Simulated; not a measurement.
# Sensitivity of the gradients in Ga2S3 to the input

Cell: an entry of the Crystallography Open Database (COD), taken as it stands.

```cif
data_Ga2S3
_symmetry_space_group_name_H-M 'Cc'
_symmetry_Int_Tables_number 9
_cell_length_a 11.1070
_cell_length_b 6.3950
_cell_length_c 7.0210
_cell_angle_alpha 90.000
_cell_angle_beta 121.170
_cell_angle_gamma 90.000
loop_
_atom_site_label
_atom_site_type_symbol
_atom_site_symmetry_multiplicity
_atom_site_Wyckoff_symbol
_atom_site_fract_x
_atom_site_fract_y
_atom_site_fract_z
Ga1 Ga 4 a 0.5421 0.9023 0.1251
Ga3 Ga 4 a 0.2003 0.9321 0.1156
S5 S 4 a 0.4950 0.5861 0.9838
S7 S 4 a 0.3378 0.9075 0.4999
S9 S 4 a 0.6741 0.0840 0.0084
```

One atom of each set is listed; the run and its k-mesh use a cell of 10 atoms with edges of 6.41, 6.41, 7.02 Å.

Reference run. The numbers come from a DFT calculation (PBE, plane waves and PAW, scalar-relativistic, 420 eV cutoff, Γ-centred 8×8×7 k-points, Fermi–Dirac smearing 0.02 eV).

(1) The input is changed as follows: `hamiltonian.xc`: pbe → pbesol. What happens to V_zz (10²¹ V/m²) and η?

Results:

(1) 

```json
{"site": "Ga1", "V_zz reference": "-5.61", "η reference": "0.38", "V_zz changed": "-5.55", "η changed": "0.38"}
{"site": "Ga3", "V_zz reference": "-5.74", "η reference": "0.13", "V_zz changed": "-5.67", "η changed": "0.13"}
{"site": "S5", "V_zz reference": "-14.94", "η reference": "0.53", "V_zz changed": "-14.64", "η changed": "0.53"}
{"site": "S7", "V_zz reference": "-9.99", "η reference": "0.10", "V_zz changed": "-9.84", "η changed": "0.10"}
{"site": "S9", "V_zz reference": "-10.12", "η reference": "0.06", "V_zz changed": "-9.96", "η changed": "0.06"}
```

The largest change of V_zz is on S5, from -14.94 to -14.64. In per cent, |V_zz| changes by -1 on Ga, -2 on S (all sites that start above 0.5). SCF iterations: 7 and 7.

On the reference run: The largest force is 0.3 eV/Å, so the atoms aren't at the calculated equilibrium and relaxing them would move these values.

Of two timed runs behind this (inputs of 10 atoms), the shorter needed 33 s of wall time and the longer 35 s, on 4 threads of Intel Xeon Platinum 8488C (Sapphire Rapids). Launch command: `dft run input.yaml --threads 4 --pin off --max-ram 8192MiB --backend cpu --events-out ev --progress --plain --runs-dir out`. The hosts were shared with other jobs. The program was a development build.
